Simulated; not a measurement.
Input and command of a plane-wave DFT calculation:

```yaml
crystal:
  lattice:
    - [3.5381693777, 0.0, 0.0]
    - [0.0, 4.9988139183, 0.0]
    - [0.0, 0.0, 37.8628839731]
  atoms:
    - { symbol: S, position: [0.25, 0.6326481112, 0.4220561839] }
    - { symbol: S, position: [0.25, 0.2235729862, 0.4221135857] }
    - { symbol: Zr, position: [0.75, 0.4283282063, 0.4635193372] }
    - { symbol: S, position: [0.75, 0.9283398348, 0.4870237254] }
    - { symbol: S, position: [0.25, 0.428408891, 0.5129762746] }
    - { symbol: Zr, position: [0.25, 0.9284205195, 0.5364806628] }
    - { symbol: S, position: [0.75, 0.1331757396, 0.5778864143] }
    - { symbol: S, position: [0.75, 0.7241006146, 0.5779438161] }
  periodic: [true, true, false]
basis:
  ecutwfc: 420
kpoints:
  mp_grid: { grid: [8, 6, 1] }
  band_path:
    path:
      - [0, 0, 0]
      - [0.5, 0, 0]
      - [0.5, 0.5, 0]
      - [0, 0.5, 0]
      - [0, 0, 0]
      - [0.5, 0.5, 0]
    npoints: 8
hamiltonian:
  xc: pbe
  dispersion: d3bj
scf:
  occupations: { method: gaussian, width: 0.02 }
output:
  forces: true
  stress: true
  eigenvalues: true
  write_density: true
  write_potential: true
  elf: true
  volumetric_format: npy
relax:
  adjacent_minimum: "off"
  f_tol: 0.01
  max_steps: 40
```

```bash
dft run input.yaml --threads 2 --pin off --max-ram 5120MiB --backend cpu --events-out ev --progress --plain --runs-dir out
```

Processor: Intel(R) Xeon(R) 6975P-C (Granite Rapids), 2 threads, on a host shared with other jobs.

Task: Estimate time, memory and problem size.

Result: About 59 s on 2 threads of Intel(R) Xeon(R) 6975P-C (Granite Rapids), on a shared host, peak memory 1.2 GiB. It solves 38 bands at 20 k points (the mesh reduced by symmetry) with about 13093 plane waves, in 26 SCF iterations over 4 ionic steps.
